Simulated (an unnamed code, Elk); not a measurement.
Where the states of Li lie

Space group P6_3/mmc (No. 194). a = 3.111 Å, b = 3.111 Å, c = 5.093 Å, α = 90.00°, β = 90.00°, γ = 120.00°
```
atom  site  symmetry       x       y       z
  Li    2c      -6m2  0.3333  0.6667  0.2500
```

The runs use the primitive cell with vectors (3.111, 0.000, 0.000), (-1.556, 2.694, 0.000), (0.000, 0.000, 5.093) Å, to which the k mesh refers.

The cell is a measured one (Crystallography Open Database entry 9011003); the temperature and pressure of the measurement aren't taken into account, and nothing was relaxed.

Method: DFT, PBE, all-electron APW+lo, Dirac cores, scalar-relativistic bands in Elk 11.2.3 with local patches.

The runs use a Γ-centred 12×12×7 k mesh, Fermi–Dirac smearing of 0.0544 eV, R·Kmax = 8 on the mean sphere radius, lmax = 10, no spin polarisation; the unnamed code's LAPW agrees with Elk's plain run of this crystal in finding no gap (where the two part, Elk's levels and gaps are left out).

States per eV and cell, averaged over 0.6 eV, from -3.8 to 5.9 eV, with energies (bin centres) from the Fermi level; empty bins are left out. The partial columns, the largest 3 alone, are parts inside the muffin-tin spheres by angular momentum, or the part between the spheres (interstitial), summed over atoms of an element.

| E (eV) | total | interstitial | Li p | Li s |
| --- | --- | --- | --- | --- |
| -3.6 | 0.04 | 0.04 | 0.00 | 0.00 |
| -3.0 | 0.28 | 0.25 | 0.00 | 0.03 |
| -2.4 | 0.45 | 0.39 | 0.01 | 0.04 |
| -1.9 | 0.55 | 0.48 | 0.02 | 0.04 |
| -1.3 | 0.66 | 0.58 | 0.04 | 0.04 |
| -0.7 | 0.79 | 0.69 | 0.06 | 0.04 |
| -0.1 | 0.99 | 0.86 | 0.10 | 0.03 |
| 0.5 | 0.97 | 0.83 | 0.11 | 0.02 |
| 1.0 | 0.94 | 0.80 | 0.12 | 0.02 |
| 1.6 | 0.82 | 0.70 | 0.10 | 0.01 |
| 2.2 | 0.42 | 0.35 | 0.05 | 0.01 |
| 2.8 | 0.22 | 0.19 | 0.03 | 0.01 |
| 3.3 | 1.06 | 0.90 | 0.11 | 0.04 |
| 3.9 | 1.29 | 1.09 | 0.13 | 0.05 |
| 4.5 | 0.88 | 0.74 | 0.10 | 0.03 |
| 5.1 | 0.92 | 0.76 | 0.11 | 0.03 |
| 5.7 | 0.95 | 0.78 | 0.12 | 0.04 |

(1) Which of the resolved shells contributes most within 0.3 eV of the Fermi level?

Results:

(1) Li p, with 10 % of all states there; Li s follows with 3 %.

Wall time of the runs with 2 atoms in the input: unnamed code, 3 s on one thread (processor not recorded). Time covers all that its run computed. Some hosts were shared, so the times are rough. The unnamed code was a development build.
